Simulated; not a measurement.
A 4-atom cell of Li₃Sb (Fm-3m) from a materials database (r2SCAN geometry), in the program:

```cif
data_structure
_symmetry_space_group_name_H-M 'Fm-3m'
_symmetry_Int_Tables_number 225
_cell_length_a 6.5425
_cell_length_b 6.5425
_cell_length_c 6.5425
_cell_angle_alpha 90.000
_cell_angle_beta 90.000
_cell_angle_gamma 90.000
_cell_volume 280.04
loop_
_atom_site_label
_atom_site_type_symbol
_atom_site_symmetry_multiplicity
_atom_site_Wyckoff_symbol
_atom_site_fract_x
_atom_site_fract_y
_atom_site_fract_z
_atom_site_occupancy
Li1 Li 4 b 0.50000 0.00000 0.00000 1
Li2 Li 8 c 0.25000 0.25000 0.75000 1
Sb1 Sb 4 a 0.00000 0.00000 0.00000 1
```

G0W0@r2SCAN with 518 empty bands, a screening cutoff of 220 eV and a 6×6×6 mesh (PAW, contour deformation) gives 1.593 eV over the mesh points, from an r2SCAN gap of 1.106 eV; it sums over 530 bands with 531 plane waves in the screening and a wave cutoff of 500 eV. G0W0 values are finite-basis, finite-mesh values. Calculated for a static, non-magnetic cell.

(1) Another run gave a Kohn-Sham gap of 1.106 eV and a G0W0 gap of 1.611 eV, summing over 965 bands with 869 plane waves in the screening and a wave cutoff of 500 eV. What was changed?

(2) Estimate the gap with starting point PBE0, with them a wave cutoff of 420 eV.

(3) Another run gave a Kohn-Sham gap of 1.106 eV and a G0W0 gap of 1.573 eV, summing over 530 bands with 531 plane waves in the screening and a wave cutoff of 500 eV. What was changed?

Results:

(1) Empty bands 953, screening cutoff 300 eV. The counts of bands and plane waves show that both rose or fell; the cutoff follows only within a few eV.

(2) 1.798 eV (+0.205 eV), from a Kohn-Sham gap of 1.810 eV.

(3) Frequency model Godby-Needs pole. Only the quasiparticle gap differs.

Spin-orbit coupling is left out, which matters wherever the heavy atoms make up the band edges.

Run times: 4 timed runs behind this (inputs of 4 atoms) needed 49 to 64 s of wall time each, on one NVIDIA H100 GPU, with 2 threads of AMD EPYC 7R13 (Zen 3). The hosts were shared with other jobs. The program was a development build.
